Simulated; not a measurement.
SnS:

```xyz
2
Lattice="0.0000 3.2651 3.2651 3.2651 0.0000 3.2651 3.2651 3.2651 0.0000" Properties=species:S:1:pos:R:3 pbc="T T T"
Sn    0.0000    0.0000    0.0000
S     1.6326    1.6326    1.6326
```

Measurements of this composition are mostly on another form, of space group No. 62.

Base run:

* Program: an electronic-structure code
* Functional: PBE0
* Potentials or basis: built-in PAW
* Cutoff: 420 eV (not typed: the program's choice for these potentials)
* k mesh: 4 × 4 × 4
* Occupations: fermi-dirac, width 0.05 eV
* Spin: no spin polarisation

Its results: band gap on the k mesh 1.18 eV, indirect (least direct gap 1.84 eV); pressure -0.7 GPa.

Q: The run is repeated on the same cell with these changes: functional from PBE0 to PBEsol0. What comes out?

A: Band gap on the k mesh 1.10 eV, indirect (least direct gap 1.77 eV); pressure -1.9 GPa.

Caveats: spin-orbit coupling is left out, which moves the levels of the heavy elements; the PAW data sets come from PBE, with cores solved anew for the run's functional, which leaves a small shift of forces and pressure; the thresholds are loose for stress.

Wall times with 2 atoms in the input: PBE0 band structure, 40 s on one NVIDIA H100 GPU, with 2 threads of AMD EPYC 7R13 (Zen 3); PBEsol0 band structure, 1.8 min on 2 threads of Arm Neoverse V1. Each time covers all that its run computed. The hosts were shared, so the times are rough. The program was a development build.
